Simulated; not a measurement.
## How far is PAW off for LaI2?

```
La I
1.0
    -1.96100    1.96100    6.98500
     1.96100   -1.96100    6.98500
     1.96100    1.96100   -6.98500
La I
1 2
Cartesian
  0.0000 0.0000 0.0000
  0.0000 0.0000 5.0991
  0.0000 0.0000 8.8710
```

Atoms are numbered in the order listed.

The cell is COD entry 1529708, as deposited and not checked against the literature; nothing was relaxed.

No spin–orbit coupling, which matters for the heavy atoms here.

Levels of theory: DFT, PBE, PAW with the program's default frozen-core files, scalar-relativistic; DFT, PBE, all-electron LAPW, scalar-relativistic.

For PAW: a Γ-centred 6×6×9 k mesh, Fermi–Dirac smearing of 0.03 eV, cutoff 420 eV, no spin polarisation; this mesh doesn't keep the crystal's whole symmetry, which leaves small spurious terms. LAPW targets a basis error of 1 meV/atom. The runs share mesh, smearing and spin set-up. Plane-wave (PAW) pressures include the program's estimate of the Pulay term.

Stress and pressure are positive in compression.

Levels count from the Fermi level.

PAW results:

| quantity | PAW |
| --- | --- |
| pressure (GPa) | 1.22 |
| stress xx (GPa) | 1.16 |
| stress zz (GPa) | 1.33 |
| force on I2, z (eV/Å) | 0.025 |
| highest filled level at N (eV) | -0.379 |
| lowest empty level at N (eV) | 0.888 |
| highest filled level at M (eV) | -1.245 |
| lowest empty level at M (eV) | 0.498 |
| highest filled level at Γ (eV) | -1.227 |
| lowest empty level at Γ (eV) | 0.734 |

What does LAPW (all electrons) give for the same quantities?


```
                      quantity    LAPW
                pressure (GPa)    1.23
               stress xx (GPa)    1.17
               stress zz (GPa)    1.35
         force on I2, z (eV/Å)   0.023
highest filled level at N (eV)  -0.380
  lowest empty level at N (eV)   0.907
highest filled level at M (eV)  -1.246
  lowest empty level at M (eV)   0.498
highest filled level at Γ (eV)  -1.229
  lowest empty level at Γ (eV)   0.751
```

Timing: of two timed runs behind this (inputs of 3 atoms), the shorter needed 47 s of wall time and the longer 87 s, on one thread (processor not recorded). The program was a development build.
